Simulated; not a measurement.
**KCaF3: what a change of magnetization, scf.max_iter does**

All numbers are calculated (PBE, no spin polarisation, no spin-orbit coupling; PAW set soft_2, 420 eV, k-mesh 6×6×6), not measured. These are the settings of the reference run.

Cell:

```yaml
crystal:
  lattice:
    - [4.47803, 0.00000, 0.00000]
    - [0.00000, 4.47803, 0.00000]
    - [0.00000, 0.00000, 4.47803]
  atoms:
    - { symbol: K, position: [0.50000, 0.50000, 0.50000] }
    - { symbol: Ca, position: [0.00000, 0.00000, 0.00000] }
    - { symbol: F, position: [0.00000, 0.50000, 0.00000] }
    - { symbol: F, position: [0.00000, 0.00000, 0.50000] }
    - { symbol: F, position: [0.50000, 0.00000, 0.00000] }
```

The reference run of this cell is solved again as a single point with these keys changed:

| key | reference run | changed run |
| --- | --- | --- |
| magnetization | not typed | {spin_polarized: true, initial_magnetization: 7} |
| scf.max_iter | not typed | 80 |

Problem. How far do the results move?

Solution. 

| quantity | reference run | changed run |
| --- | --- | --- |
| energy, changed less reference (meV an atom) | 0 | 0.0 |
| pressure (GPa) | 0.0 | 0.0 |
| largest force (eV/Å) | 0.00 | 0.00 |
| gap on the mesh (eV) | 6.16 | 6.16 |

The results hardly move, so the changed setting does no harm here. It took 14 iterations.

Caveats: a single point, atoms not relaxed again; semilocal functionals make gaps too small and can close them.

Of two timed runs behind this (inputs of 5 atoms), the shorter took 1.1 s of wall time and the longer 1.4 s, on 8 threads of Intel Xeon 6975P-C (Granite Rapids). Of these: PBE cell relaxation, 1.4 s. Launch command: `dft run input.yaml --threads 8 --pin off --max-ram 14336MiB --backend cpu --events-out ev --progress --plain --runs-dir out`. The hosts were shared, so the times are rough. The program was a development build.
